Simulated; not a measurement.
Runs of the program on Nb. The structure is cubic, space group Im-3m (No. 229). Conventional cell: a = 3.328 Å, b = 3.328 Å, c = 3.328 Å, α = 90.00°, β = 90.00°, γ = 90.00°. Around Nb (site symmetry m-3m) lie 8 Nb at 2.88 Å.

```csv
task,level,U,cell,k mesh,cutoff (eV),smearing,phonon path,pressure (GPa),relaxed volume (Å³/atom)
relaxation of cell and atoms,BLYP,-,relaxed,11 × 11 × 11,-,fermi-dirac 0.05 eV,-,0.0,(b)
relaxation of cell and atoms,RPBE+D3(BJ),-,relaxed,11 × 11 × 11,-,fermi-dirac 0.05 eV,-,0.0,(a)
band structure,PBEsol,-,as given,11 × 11 × 11,217,fermi-dirac 0.05 eV,-,-7.8,-
elastic constants,PBEsol+D3(BJ)+U,Nb d U = 1.5 eV,as given,8 × 8 × 8,231,gaussian 0.05 eV,-,-14.0,-
relaxation of cell and atoms,PBEsol+D4,-,relaxed,11 × 11 × 11,-,fermi-dirac 0.05 eV,-,0.0,17.43
relaxation of cell and atoms,PBEsol,-,relaxed,11 × 11 × 11,-,fermi-dirac 0.05 eV,-,0.0,17.59
relaxation of cell and atoms,RPBE,-,relaxed,11 × 11 × 11,-,fermi-dirac 0.05 eV,-,0.0,18.52
```

Alike in all rows: potentials or basis all-electron LAPW, scalar-relativistic; no spin polarisation; basis error allowed 0.001 eV/atom.

Problem. Fill in the values left out.

Solution. (a) 14.21; (b) 18.89.

Caveats: the volume moved by over 15 % (some runs); the volume moved by -23 % from the deposited cell, more than functionals usually miss (some runs); the k mesh is thin for a metal, which can move the energy by tens of meV per atom (some runs); a metal's response needs a denser mesh (some runs); the cell is more than 3 GPa from zero pressure, which shifts response properties (some runs); U is the effective U less J, on atomic orbitals that reach past the spheres (some runs); elastic constants of metals need much finer meshes, so these are rough (some runs).

Runs at the PBE level aren't shown here.

Wall time of the runs: PBEsol band structure, 5.3 s; PBEsol cell relaxation, 13 s; RPBE cell relaxation, 26 s; PBEsol+D3(BJ)+U elastic-constant run, 28 s; BLYP cell relaxation, 33 s; PBEsol+D4 cell relaxation, 34 s; RPBE+D3(BJ) cell relaxation, 41 s. They ran on one thread of Arm Neoverse V1 or Intel Xeon at 2.5 GHz (Skylake/Cascade Lake). Launch command: `dft run input.yaml --threads 1 --pin off --max-ram 3072MiB --backend cpu --events-out ev --progress --plain --runs-dir out`. This isn't a like-for-like benchmark. The hosts were shared, and the program was a development build.
